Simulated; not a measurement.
Input and steps of a relaxation of cell and atoms on In2S3 (R-3c) from a database structure (r2SCAN). The starting cell comes from a relaxation with PBE.

```yaml
crystal:
  lattice:
    - [3.3320273661, 1.9237468968, 5.9598064679]
    - [-3.3320273661, 1.9237468968, 5.9598064679]
    - [0.0, -3.8474937935, 5.9598064679]
  atoms:
    - { symbol: In, position: [0.8551645581, 0.8551645581, 0.8551645581] }
    - { symbol: In, position: [0.6448354419, 0.6448354419, 0.6448354419] }
    - { symbol: In, position: [0.1448354419, 0.1448354419, 0.1448354419] }
    - { symbol: In, position: [0.3551645581, 0.3551645581, 0.3551645581] }
    - { symbol: S, position: [0.0479117112, 0.75, 0.4520882888] }
    - { symbol: S, position: [0.75, 0.4520882888, 0.0479117112] }
    - { symbol: S, position: [0.4520882888, 0.0479117112, 0.75] }
    - { symbol: S, position: [0.9520882888, 0.25, 0.5479117112] }
    - { symbol: S, position: [0.5479117112, 0.9520882888, 0.25] }
    - { symbol: S, position: [0.25, 0.5479117112, 0.9520882888] }
kpoints:
  mp_grid: { grid: [4, 4, 4] }
hamiltonian:
  xc: r2scan
scf:
  occupations: { method: fermi_dirac, width: 0.02 }
relax:
  f_tol: 0.005
  cell: {}
```

The trajectory has 6 recorded frames, each with positions in Å and forces in eV/Å. The last, and any step after a large change of cell, is solved on a basis re-selected at its cell; pressure is positive in compression.

Step 1: energy 0.0 meV/atom from step 1, largest force component 0.050 eV/Å, pressure -2.17 GPa
```xyz
10
Lattice="3.3320 1.9237 5.9598 -3.3320 1.9237 5.9598 0.0000 -3.8475 5.9598" Properties=species:S:1:pos:R:3:forces:R:3 pbc="T T T"
In    0.0000    0.0000   15.2898    0.0000    0.0000   -0.0306
In    0.0000    0.0000   11.5293    0.0000    0.0000    0.0306
In    0.0000    0.0000    2.5896    0.0000    0.0000    0.0306
In    0.0000    0.0000    6.3501    0.0000    0.0000   -0.0306
S    -2.3394   -0.2044    7.4498    0.0248    0.0429    0.0000
S     0.9926    2.1282    7.4498    0.0248   -0.0429    0.0000
S     1.3467   -1.9237    7.4498   -0.0496    0.0000    0.0000
S     2.3394    0.2044   10.4297   -0.0248   -0.0429    0.0000
S    -1.3467    1.9237   10.4297    0.0496    0.0000    0.0000
S    -0.9927   -2.1282   10.4297   -0.0248    0.0429    0.0000
```

Step 2: energy -2.0 meV/atom from step 1, largest force component 0.049 eV/Å, pressure +1.82 GPa
```xyz
10
Lattice="3.2831 1.8955 5.8494 -3.2831 1.8955 5.8494 0.0000 -3.7910 5.8494" Properties=species:S:1:pos:R:3:forces:R:3 pbc="T T T"
In    0.0000    0.0000   14.9835    0.0000    0.0000    0.0485
In    0.0000    0.0000   11.3390    0.0000    0.0000   -0.0485
In    0.0000    0.0000    2.5648    0.0000    0.0000   -0.0485
In    0.0000    0.0000    6.2093    0.0000    0.0000    0.0485
S    -2.2962   -0.1861    7.3118   -0.0046   -0.0079    0.0000
S     0.9869    2.0816    7.3118   -0.0046    0.0079    0.0000
S     1.3092   -1.8955    7.3118    0.0091    0.0000    0.0000
S     2.2962    0.1861   10.2365    0.0046    0.0079    0.0000
S    -1.3092    1.8955   10.2365   -0.0091    0.0000    0.0000
S    -0.9869   -2.0816   10.2365    0.0046   -0.0079    0.0000
```

Step 3: energy -4.6 meV/atom from step 1, largest force component 0.005 eV/Å, pressure -0.07 GPa
```xyz
10
Lattice="3.2997 1.9051 5.9192 -3.2997 1.9051 5.9192 0.0000 -3.8101 5.9192" Properties=species:S:1:pos:R:3:forces:R:3 pbc="T T T"
In    0.0000    0.0000   15.1701    0.0000    0.0000    0.0017
In    0.0000    0.0000   11.4662    0.0000    0.0000   -0.0017
In    0.0000    0.0000    2.5874    0.0000    0.0000   -0.0017
In    0.0000    0.0000    6.2914    0.0000    0.0000    0.0017
S    -2.3111   -0.1929    7.3990    0.0027    0.0047    0.0000
S     0.9885    2.0980    7.3990    0.0027   -0.0047    0.0000
S     1.3226   -1.9051    7.3990   -0.0054    0.0000    0.0000
S     2.3111    0.1929   10.3586   -0.0027   -0.0047    0.0000
S    -1.3226    1.9051   10.3586    0.0054    0.0000    0.0000
S    -0.9885   -2.0980   10.3586   -0.0027    0.0047    0.0000
```

Step 4: energy -4.6 meV/atom from step 1, largest force component 0.008 eV/Å, pressure -0.03 GPa
```xyz
10
Lattice="3.3019 1.9064 5.9067 -3.3019 1.9064 5.9067 0.0000 -3.8127 5.9067" Properties=species:S:1:pos:R:3:forces:R:3 pbc="T T T"
In    0.0000    0.0000   15.1382    0.0000    0.0000    0.0023
In    0.0000    0.0000   11.4420    0.0000    0.0000   -0.0023
In    0.0000    0.0000    2.5819    0.0000    0.0000   -0.0023
In    0.0000    0.0000    6.2781    0.0000    0.0000    0.0023
S    -2.3119   -0.1915    7.3834   -0.0038   -0.0066    0.0000
S     0.9901    2.0979    7.3834   -0.0038    0.0066    0.0000
S     1.3218   -1.9064    7.3834    0.0076    0.0000    0.0000
S     2.3119    0.1915   10.3367    0.0038    0.0066    0.0000
S    -1.3218    1.9064   10.3367   -0.0076    0.0000    0.0000
S    -0.9901   -2.0979   10.3367    0.0038   -0.0066    0.0000
```

Step 5: energy -4.6 meV/atom from step 1, largest force component 0.004 eV/Å, pressure -0.01 GPa
```xyz
10
Lattice="3.3015 1.9061 5.9063 -3.3015 1.9061 5.9063 0.0000 -3.8123 5.9063" Properties=species:S:1:pos:R:3:forces:R:3 pbc="T T T"
In    0.0000    0.0000   15.1392    0.0000    0.0000    0.0014
In    0.0000    0.0000   11.4389    0.0000    0.0000   -0.0014
In    0.0000    0.0000    2.5796    0.0000    0.0000   -0.0014
In    0.0000    0.0000    6.2798    0.0000    0.0000    0.0014
S    -2.3125   -0.1932    7.3828    0.0022    0.0038    0.0000
S     0.9890    2.0993    7.3828    0.0022   -0.0038    0.0000
S     1.3236   -1.9061    7.3828   -0.0044    0.0000    0.0000
S     2.3125    0.1932   10.3359   -0.0022   -0.0038    0.0000
S    -1.3236    1.9061   10.3359    0.0044    0.0000    0.0000
S    -0.9890   -2.0993   10.3359   -0.0022    0.0038    0.0000
```

Step 6: energy -4.6 meV/atom from step 1, largest force component 0.004 eV/Å, pressure -0.01 GPa
```xyz
10
Lattice="3.3015 1.9061 5.9063 -3.3015 1.9061 5.9063 0.0000 -3.8123 5.9063" Properties=species:S:1:pos:R:3:forces:R:3 pbc="T T T"
In    0.0000    0.0000   15.1392    0.0000    0.0000    0.0014
In    0.0000    0.0000   11.4389    0.0000    0.0000   -0.0014
In    0.0000    0.0000    2.5796    0.0000    0.0000   -0.0014
In    0.0000    0.0000    6.2798    0.0000    0.0000    0.0014
S    -2.3125   -0.1932    7.3828    0.0022    0.0038    0.0000
S     0.9890    2.0993    7.3828    0.0022   -0.0038    0.0000
S     1.3236   -1.9061    7.3828   -0.0044    0.0000    0.0000
S     2.3125    0.1932   10.3359   -0.0022   -0.0038    0.0000
S    -1.3236    1.9061   10.3359    0.0044    0.0000    0.0000
S    -0.9890   -2.0993   10.3359   -0.0022    0.0038    0.0000
```

In 5 steps the volume changed by -2.7 %; between the first SCF and the last, each on a basis chosen for its cell, the energy fell by 4.6 meV an atom. At the end: the symmetry is R-3c (No. 167, trigonal); a = 6.603 Å, c = 17.719 Å in the conventional setting, 22.30 Å³ an atom. In is surrounded by 6 S at 2.57–2.71 Å; S is surrounded by 4 In at 2.57–2.71 Å.

Command: `dft run input.yaml --threads 2 --pin off --max-ram 20275MiB --backend cpu --events-out ev --progress --plain --runs-dir out`. It took 39 s on 2 threads of AMD EPYC 7R13 Processor (Zen 3), with other jobs on the host, load about 4.1 per core; peak host memory 1.3 GiB.

Calculated for a static, non-magnetic cell.
